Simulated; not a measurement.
# SiO2: further runs on the relaxed cell

One table from this session's results is given with a row withheld; the runs are named, their logs left out.

Method: DFT LDA, scalar-relativistic, plane waves, PAW.

1 further run of the same task is left out (set aside as unsound or not needed).

## The structure to begin with

It takes space group Ama2 (No. 40, orthorhombic). The conventional cell has a = 8.253 Å, b = 8.763 Å, c = 4.958 Å, α = 90.00°, β = 90.00°, γ = 90.00°. Around Si (site symmetry 1) lie 4 O at 1.61 Å. Around O (site symmetry 2) lie 2 Si at 1.61 Å. O (site symmetry 1) has 2 Si at 1.61 Å in its first shell of neighbours. Around O (site symmetry m) lie 2 Si at 1.61 Å.

Structure file:

```cif
data_structure
_symmetry_space_group_name_H-M 'P 1'
_symmetry_Int_Tables_number 1
_cell_length_a 8.2530
_cell_length_b 5.0339
_cell_length_c 5.0339
_cell_angle_alpha 121.000
_cell_angle_beta 90.000
_cell_angle_gamma 90.000
_cell_volume 179.26
loop_
_atom_site_label
_atom_site_type_symbol
_atom_site_fract_x
_atom_site_fract_y
_atom_site_fract_z
_atom_site_occupancy
Si1 Si 0.93736 0.66900 0.33996 1
Si2 Si 0.43736 0.33996 0.66900 1
Si3 Si 0.56264 0.66900 0.33996 1
Si4 Si 0.06264 0.33996 0.66900 1
O1 O 0.00000 0.60371 0.60371 1
O2 O 0.54309 0.03207 0.46431 1
O3 O 0.25000 0.26080 0.57509 1
O4 O 0.45691 0.46431 0.03207 1
O5 O 0.75000 0.57509 0.26080 1
O6 O 0.04309 0.46431 0.03207 1
O7 O 0.50000 0.60371 0.60371 1
O8 O 0.95691 0.03207 0.46431 1
```

It goes back to an entry of the Materials Project, which need not be the stable form.

It is the result of an earlier relaxation at this level (volume 14.94 Å³/atom; gap on the mesh: 5.63 eV).

Set-up of the first run:

The input, input.yaml:

```yaml
crystal:
  lattice:
    - [8.2529855148, 0.0, 0.0]
    - [0.0, 4.381287054, 2.47879402]
    - [0.0, -4.381287054, 2.47879402]
  atoms:
    - { symbol: Si, position: [0.9373561905, 0.6690029875, 0.339959949] }
    - { symbol: Si, position: [0.4373561905, 0.339959949, 0.6690029875] }
    - { symbol: Si, position: [0.5626438095, 0.6690029875, 0.339959949] }
    - { symbol: Si, position: [0.0626438095, 0.339959949, 0.6690029875] }
    - { symbol: O, position: [0.0, 0.6037125793, 0.6037125793] }
    - { symbol: O, position: [0.5430866311, 0.0320745905, 0.464307522] }
    - { symbol: O, position: [0.25, 0.2607978073, 0.5750919261] }
    - { symbol: O, position: [0.4569133689, 0.464307522, 0.0320745905] }
    - { symbol: O, position: [0.75, 0.5750919261, 0.2607978073] }
    - { symbol: O, position: [0.0430866311, 0.464307522, 0.0320745905] }
    - { symbol: O, position: [0.5, 0.6037125793, 0.6037125793] }
    - { symbol: O, position: [0.9569133689, 0.0320745905, 0.464307522] }
basis:
  ecutwfc: 420
kpoints:
  mp_grid: { grid: [4, 6, 6] }
  band_path:
    path:
      - [[0.0, 0.0, 0.0], [0.0, -0.5, 0.5], [0.0, -0.66997651, 0.33002349]]
      - [[0.0, -0.33002349, -0.33002349], [0.0, 0.0, 0.0], [0.5, 0.0, 0.0], [0.5, -0.33002349, -0.33002349]]
      - [[0.5, -0.66997651, 0.33002349], [0.5, -0.5, 0.5], [0.0, -0.5, 0.5]]
      - [[0.0, 0.0, 0.0], [0.0, -0.5, 0.0], [0.5, -0.5, 0.0], [0.5, 0.0, 0.0], [0.5, -0.5, 0.5]]
    npoints: 10
hamiltonian:
  xc: lda
scf:
  occupations: { method: gaussian, width: 0.02 }
  n_extra_bands: 30
output:
  forces: true
  stress: true
  eigenvalues: true
  populations: true
  dos: { projected: true, de: 0.02, nscf_kmesh: { grid: [6, 9, 9] } }
  bader: false
  write_density: true
  write_potential: true
  elf: true
  volumetric_format: npy
```

Run with:

```console
> dft run input.yaml --threads 2 --pin off --max-ram 5120MiB --backend cpu --events-out ev --progress --plain --runs-dir out
```

Among the steps run: Electronic structure at the relaxed geometry; Band edges anywhere in the zone; Eigenvalues a small step from each edge; Point at V/V0 = 0.97; Point at V/V0 = 1.03; Volume × 0.94; Volume × 1.06.

One table of the session follows, with a row left open; its other results are not shown here.

It belongs to the step «Energy against volume». 

| volume (Å³/atom) | energy above the lowest point (meV/atom) | pressure (GPa) | gap on the mesh (eV) |
| --- | --- | --- | --- |
| 14.042 | 3.8 | 1.43 | 5.80 |
| 14.490 | 0.9 | 0.66 | 5.71 |
| 14.938 | 0.0 | -0.01 | 5.63 |
| 15.386 | ? | ? | ? |
| 15.835 | 3.4 | -1.16 | 5.48 |

Estimate the missing values for volume (Å³/atom) = 15.386.

Worked estimate for «energy above the lowest point (meV/atom)». A straight line through the neighbours (14.938, 0.0) and (15.835, 3.4) gives 0.0 + (3.4 − 0.0) × (15.386 − 14.938) / (15.835 − 14.938) = 1.7; a parabola fitted to 3 rows on both sides gives 0.8.

The run gave: energy above the lowest point (meV/atom): 0.9; pressure (GPa): -0.62; gap on the mesh (eV): 5.55. In «energy above the lowest point (meV/atom)» the line misses by +0.8 and the parabola by -0.1.

Run times: 7 of the runs behind this (inputs of 12 atoms) needed 22 s to 3.8 min of wall time each (median 68 s), on 2 threads of Arm Neoverse V2 or Intel Xeon at 2.5 GHz (Skylake/Cascade Lake). For example: LDA fixed-volume relaxation (4 runs), 62 to 71 s each; LDA single point, 1.9 min; LDA cell relaxation, 3.8 min. Each time covers all that its run computed. The hosts were shared, so the times are rough. The program was a development build.
